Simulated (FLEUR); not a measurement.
Crystal: SrC2.

```
CELL_PARAMETERS angstrom
-2.05715 2.05715 3.38300
2.05715 -2.05715 3.38300
2.05715 2.05715 -3.38300
ATOMIC_POSITIONS crystal
Sr 0.00000 0.00000 0.00000
C 0.58800 0.58800 0.00000
C 0.41200 0.41200 0.00000
```

Base run:

| Property | Result |
| --- | --- |
| Program | FLEUR MaX-R8.1 (later development tree) |
| Functional | r2SCAN |
| Potentials or basis | all-electron |
| Basis | FLAPW |
| Kmax | 6.3 1/bohr |
| k mesh | 9 × 9 × 9 |
| Occupations | fermi-dirac, width 0.05 eV |
| Spin | no spin polarisation |

Its results: band gap on the k mesh 2.29 eV, indirect (least direct gap 3.04 eV).

Question: The run is repeated on the same cell with these changes: functional from r2SCAN to LDA. What comes out?

Answer: Band gap on the k mesh 1.82 eV, indirect (least direct gap 2.58 eV).

r2SCAN gives the wider gap, since meta-GGAs in the generalised Kohn-Sham scheme recover part of the derivative discontinuity.

Caveats: the meta-GGA is that of a development version, with a GGA for the radial functions and cores and without core tails (some runs); core charge leaks out of the spheres, which shifts energies (some runs).

A k mesh can miss the band edges.

Not every run made on this cell is shown here.

Wall time of the runs with 3 atoms in the input: LDA band structure, 8.4 min; r2SCAN band structure, 12 min. They ran on 4 MPI ranks of Arm Neoverse V2. Launch command: `inpgen -f crystal.txt -profile fastHighL; mpirun -n 4 fleur_MPI -pe_per_kpt 1; mpirun -n 4 fleur_MPI -pe_per_kpt 1 (bands)`. This isn't a like-for-like benchmark. The hosts were shared with other jobs, which can slow a run.
